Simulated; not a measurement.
YTe: enthalpy against pressure

YTe, Fm-3m, a = 6.165 Å. The structure is a COD entry; whether it is the stable form wasn't checked. The program: r2SCAN, PAW, 500 eV, Γ-centred 12×12×12 mesh on 2 atoms, Gaussian smearing 0.10 eV; no spin polarisation. Cell and atoms are relaxed at each pressure, and no other structure is tried, so the rows at high pressure may lie past a change of phase. y is the enthalpy over the state at zero pressure; there V0 = 29.287 Å³/atom. The pressures are the targets, met within 0.03 GPa.

| P (GPa) | y (eV/atom) |
| --- | --- |
| -3.0 | -0.5619 |
| 0.0 | 0.0000 |
| 3.0 | 0.5367 |
| 8.0 | 1.3881 |
| 15.0 | ? |
| 30.0 | 4.7247 |
| 60.0 | 8.6604 |

Task: Fit y = c1 P + c2 P² + c3 P³ to the other rows, say what c1 and c2 mean, and predict the missing value.

Result: Least squares on the rows shown. y = 0.18174 P − 0.00099505 P² + 6.1962×10⁻⁶ P³. Since dH/dP = V, c1 is V0: 0.18174 eV/GPa × 160.2 = 29.115 Å³ against 29.287; c2 = −V0/(2B0) gives B0 = 91 GPa, where a Birch–Murnaghan fit to the volumes of the same runs (not shown) gives 66 GPa: a cubic over this range folds the higher terms into c2. Above P = −c2/(3 c3) = 54 GPa the cubic's slope, the volume, would rise with pressure, so the form fails there. At P = 15.0 the fit asked for gives 2.5231 eV/atom. The run gave 2.5107 eV/atom, so the fit is 0.0124 eV/atom too high, 0.13 % of the span of the series, against an rms of 0.0041 eV/atom on the fitted rows. With a term in P⁴ added, a fit to the same known rows predicts 2.5057 eV/atom, a smaller miss on the other side.

The mesh isn't the same in all rows (12×12×12, 14×14×14).

Timing: 7 of the runs behind this (inputs of 2 atoms) took 10 to 55 s of wall time each (median 12 s), on one thread of AMD EPYC 9R45 (Zen 5) or Arm Neoverse V1. Among them: r2SCAN cell relaxation, 55 s. Launch command: `dft run input.yaml --threads 1 --pin off --max-ram 2560MiB --backend cpu --events-out ev --progress --plain --runs-dir out`. The hosts were shared with other jobs. The program was a development build.
